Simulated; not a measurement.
Convergence test, NaIn

Computed with an electronic-structure code, DFT PBEsol, scalar-relativistic, plane waves, PAW.

```
CELL_PARAMETERS angstrom
0.04090 3.74386 3.67461
3.61956 0.02961 3.68591
3.58224 3.71783 0.06693
ATOMIC_POSITIONS crystal
Na 0.00598 0.99618 0.00429
Na 0.22832 0.28756 0.24401
In 0.50640 0.49649 0.51944
In 0.76772 0.77494 0.72525
```

```
Γ-centred k-mesh               : 8×8×8
occupation rule                : Gaussian smearing, 0.1 eV
spin treatment                 : unpolarised
valence charge of the PAW sets : Na 9, In 13
```

The atoms are held and the plane-wave cutoff is swept. Energies are extrapolated to zero smearing and count from the reference run, 420 eV. The cell was strained and its atoms displaced at random, so that forces don't vanish. Pressure is positive in compression and holds a correction for the finite cutoff (Pulay stress).

```
cutoff (eV)  ΔE (meV/atom) P (GPa) largest change of a force component (eV/Å) plane waves at Γ
        200           5507     2.33                                       0.256               617
        250            677     0.79                                       0.029               891
        300           56.4     0.62                                       0.004              1163
        350           2.28     0.62                                       0.000              1435
        420           0.00     0.62                                       0.000              1895
```

Timing: 5 timed runs behind this (PBEsol single point; inputs of 4 atoms) took 12 to 31 s of wall time each (median 19 s), on 2 threads (processor not recorded). The program was a development build.
